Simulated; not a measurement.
**TiPbO3 (P4mm): scan of the energy under strain, by script**

What does a strain cost in TiPbO3 (P4mm)? The task is a scan of the energy under strain, for TiPbO3 (P4mm).

Computed with an electronic-structure code through its Python package. Level of theory: DFT PBE, plane waves, PAW.

**1. The structure**

Symmetry: P4mm, No. 99, tetragonal system. The conventional cell has a = 3.899 Å, b = 3.899 Å, c = 4.150 Å, α = 90.00°, β = 90.00°, γ = 90.00°. Around Ti (site symmetry 4mm) lie 5 O at 1.76 to 1.98 Å. Pb (site symmetry 4mm) is surrounded by 8 O at 2.52 to 2.80 Å. O (site symmetry 4mm) is surrounded by 1 Ti at 1.76 Å. O (site symmetry 2mm) has 2 Ti at 1.98 Å and 2 Pb at 2.52 Å as nearest neighbours.

The script holds or builds the structure itself.

**2. Script**

strain_tipbo3.py reads:

```python
"""A uniaxial strain scan of TiPbO3."""

import warnings

import dft as az
import matplotlib.pyplot as plt
import numpy as np

VECTORS = np.array([
    [3.8992, 0.0, 0.0],
    [0.0, 3.8992, 0.0],
    [0.0, 0.0, 4.1499],
])
SITES = [
    ("Ti", (0.5, 0.5, 0.5382)),
    ("Pb", (0.0, 0.0, 0.0)),
    ("O", (0.5, 0.5, 0.113)),
    ("O", (0.5, 0.0, 0.615)),
    ("O", (0.0, 0.5, 0.615)),
]


def build(cell):
    crystal = az.Crystal(lattice=az.Lattice.of(cell))
    for symbol, position in SITES:
        crystal = crystal.atom(symbol, position)
    return crystal


def main() -> None:
    warnings.simplefilter("ignore", az.DeckWarning)

    # clamped ions: the fractional positions stay as typed
    values = np.linspace(-0.03, 0.03, 5)
    energies = []
    for d in values:
        strain = np.diag([0, 0, d])
        cell = VECTORS @ (np.eye(3) + strain)
        calculation = build(cell).calculation()
        calculation = calculation.pseudopotentials("paw")
        calculation = calculation.occupations("gaussian", width=0.02)
        calculation = calculation.basis(520)
        calculation = calculation.kpoints(6, 6, 6)
        calculation = calculation.stress()
        summary = calculation.run().report
        energies.append(summary["free_energy_ev"] / len(SITES))
        s = summary["stress_gpa"]
        print(f"d = {d:+.4f}  stress xx yy zz xy (GPa, compression positive): {s[0][0]:8.3f} {s[1][1]:8.3f} {s[2][2]:8.3f} {s[0][1]:8.3f}")
    energies = np.array(energies)

    for value, e in zip(values, energies):
        print(f"strain {value:7.3f}   E - Emin = {1000 * (e - energies.min()):9.3f} meV/atom")
    plt.figure(figsize=(4.5, 3))
    plt.plot(values, 1000 * (energies - energies.min()), "o-")
    plt.xlabel("strain")
    plt.ylabel("meV/atom")
    plt.tight_layout()
    plt.savefig("strain.png", dpi=100)
    curvature = 2 * np.polyfit(values, energies, 3)[1]
    volume = abs(np.linalg.det(VECTORS)) / len(SITES)
    print(f"d2E/dd2 over the volume: {curvature / volume * 160.21766:.1f} GPa")


if __name__ == "__main__":
    main()
```

**3. The calls as engine input**

The package turns the script's settings into the engine's input (first run):

```yaml
crystal:
  lattice:
    - [3.8992, 0.0, 0.0]
    - [0.0, 3.8992, 0.0]
    - [0.0, 0.0, 4.025403]
  atoms:
    - { symbol: Ti, position: [0.5, 0.5, 0.5382] }
    - { symbol: Pb, position: [0.0, 0.0, 0.0] }
    - { symbol: O, position: [0.5, 0.5, 0.113] }
    - { symbol: O, position: [0.5, 0.0, 0.615] }
    - { symbol: O, position: [0.0, 0.5, 0.615] }
basis:
  ecutwfc: 520.0
kpoints:
  mp_grid:
    grid: [6, 6, 6]
hamiltonian:
  pseudopotentials:
    kind: paw
scf:
  occupations:
    method: gaussian
    width: 0.02
output:
  stress: true
```

**4. Launch**

Launch:

```bash
$ python strain_tipbo3.py
```

Standard output:

```text
d = -0.0300  stress xx yy zz xy (GPa, compression positive):    8.804    8.804   16.691   -0.000
d = -0.0150  stress xx yy zz xy (GPa, compression positive):    6.714    6.714   11.101   -0.000
d = +0.0000  stress xx yy zz xy (GPa, compression positive):    4.761    4.761    6.249    0.000
d = +0.0150  stress xx yy zz xy (GPa, compression positive):    2.939    2.939    2.045    0.000
d = +0.0300  stress xx yy zz xy (GPa, compression positive):    1.239    1.239   -1.592    0.000
strain  -0.030   E - Emin =    31.578 meV/atom
strain  -0.015   E - Emin =    15.237 meV/atom
strain   0.000   E - Emin =     5.056 meV/atom
strain   0.015   E - Emin =     0.216 meV/atom
strain   0.030   E - Emin =     0.000 meV/atom
d2E/dd2 over the volume: 303.0 GPa
```

It took 40 s on 1 thread of Arm Neoverse V1, shared host; peak memory 0.46 GiB.

**5. Inputs of later runs**

The engine's inputs for some of the other runs:

Run 2, against run 1:

```diff
@@ -5 +5 @@
-    - [0.0, 0.0, 4.025403]
+    - [0.0, 0.0, 4.0876515]
```

Run 4, against run 1:

```diff
@@ -5 +5 @@
-    - [0.0, 0.0, 4.025403]
+    - [0.0, 0.0, 4.2121485]
```

Run 5, against run 1:

```diff
@@ -5 +5 @@
-    - [0.0, 0.0, 4.025403]
+    - [0.0, 0.0, 4.274397]
```

**6. The runs side by side**

One row for each of the 5 runs:

```csv
run,strain,energy from run 5 (meV/atom),pressure (GPa),SCF cycles,CPU time (s)
1,-0.030,31.58,11.43,6,7.5
2,-0.015,15.24,8.18,6,7.7
3,0.000,5.06,5.26,6,7.6
4,0.015,0.22,2.64,6,7.7
5,0.030,0.00,0.30,6,7.9
```

**7. What came out**

| quantity | value |
| --- | --- |
| curvature under the strain | 303.0 GPa |
| runs compared | 5 |
| range of energy | 31.58 meV/atom |
| lowest point, strain | 0.030 |

What this shows: Against the unstrained cell the energy per atom changes by +26.52 meV at one end of the scan and -5.06 meV at the other, and its second derivative over the volume is 303.0 GPa. No spin polarisation was allowed. The curvature belongs to this strain pattern and to the cell's stress; it equals a single elastic constant only for simple patterns. Spin-orbit coupling, which matters for elements this heavy, is left out. No functional is typed, so the default, PBE, holds. At these settings the cell as given stands under about 5 GPa, so it isn't at this functional's equilibrium volume. The ions keep their fractional positions (clamped ions).
